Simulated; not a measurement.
Does relaxation matter for the field gradients of Na₂PdF₆?

Start: a Materials Project structure (computed, not necessarily an observed phase).

```cif
data_Na2PdF6
_symmetry_space_group_name_H-M 'P321'
_symmetry_Int_Tables_number 150
_cell_length_a 9.1836
_cell_length_b 9.1836
_cell_length_c 5.0919
_cell_angle_alpha 90.000
_cell_angle_beta 90.000
_cell_angle_gamma 120.000
loop_
_atom_site_label
_atom_site_type_symbol
_atom_site_symmetry_multiplicity
_atom_site_Wyckoff_symbol
_atom_site_fract_x
_atom_site_fract_y
_atom_site_fract_z
Na1 Na 3 f 0.2975 0.0000 0.5000
Na4 Na 3 e 0.6313 0.0000 0.0000
Pd7 Pd 2 d 0.3333 0.6667 0.4937
Pd9 Pd 1 a 0.0000 0.0000 0.0000
F10 F 6 g 0.4680 0.2484 0.2928
F16 F 6 g 0.1073 0.2005 0.2093
F22 F 6 g 0.1359 0.5480 0.2795
```

One atom of each set is listed.

All values are calculated (DFT, PBE, plane waves and PAW, scalar-relativistic, 420 eV cutoff, Γ-centred 3×3×5 k-points, Fermi–Dirac smearing 0.02 eV), not measured.

The largest force at the start is 0.21 eV/Å. Relaxing the ions at fixed cell moves them by 0.018 Å at most (atom 24, F) and 0.012 Å rms. End positions:

Na1 (0.2968, 0.0000, 0.5000)
Na4 (0.6309, 0.0000, 0.0000)
Pd7 (0.3333, 0.6667, 0.4934)
Pd9 (0.0000, 0.0000, 0.0000)
F10 (0.4675, 0.2478, 0.2907)
F16 (0.1085, 0.2012, 0.2104)
F22 (0.1357, 0.5468, 0.2765)

| site | moved (Å) | first shell before | first shell after | V_zz before (10²¹ V/m²) | η before |
| --- | --- | --- | --- | --- | --- |
| Na1 | 0.006 | 6 F at 2.20–2.29 Å | 6 F at 2.19–2.29 Å | 0.30 | 0.84 |
| Na4 | 0.004 | 6 F at 2.26–2.36 Å | 6 F at 2.26–2.36 Å | -0.19 | 0.74 |
| Pd7 | 0.002 | 6 F at 1.92 Å | 6 F at 1.93 Å | -0.61 | 0.00 |
| Pd9 | 0.000 | 6 F at 1.92 Å | 6 F at 1.93 Å | -1.05 | 0.00 |
| F10 | 0.012 | 1 Pd at 1.92 Å, 2 Na at 2.28–2.30 Å | 1 Pd at 1.93 Å, 2 Na at 2.28–2.29 Å | 21.7 | 0.10 |
| F16 | 0.011 | 1 Pd at 1.92 Å, 2 Na at 2.20–2.36 Å | 1 Pd at 1.93 Å, 2 Na at 2.19–2.36 Å | 21.5 | 0.10 |
| F22 | 0.018 | 1 Pd at 1.92 Å, 2 Na at 2.26–2.29 Å | 1 Pd at 1.93 Å, 2 Na at 2.26–2.29 Å | 21.8 | 0.11 |

Problem. How do the gradients change?

Solution. 

```
site  V_zz after  η after  change of V_zz
 Na1        0.31     0.94           +0.01
 Na4       -0.18     0.83           +0.01
 Pd7       -0.41     0.00           +0.20
 Pd9       -0.98     0.00           +0.07
 F10        21.9     0.10           +0.16
 F16        21.6     0.09           +0.13
 F22        22.0     0.11           +0.16
```

The largest change of V_zz is on Pd7, from -0.61 to -0.41. The whole tensor moves most on F22, by 0.42 along its most changed direction. In per cent, |V_zz| changes by -34 to -7 on Pd, +1 on F (all sites that start above 0.5).

Without spin–orbit coupling (the program notes it for Pd) the gradients can shift by some per cent, and by up to a factor of two, as the program warns. With these PAW files V_zz is typically within 2 to 3 % of all-electron values, but misses above 10 % occur on Pd.

Of two timed runs behind this (inputs of 27 atoms), the shorter took 61 s of wall time and the longer 2 min, on 2 threads of Arm Neoverse V1. Launch command: `dft run input.yaml --threads 2 --pin off --max-ram 5120MiB --backend cpu --events-out ev --progress --plain --runs-dir out`. The hosts were shared with other jobs. The program was a development build.
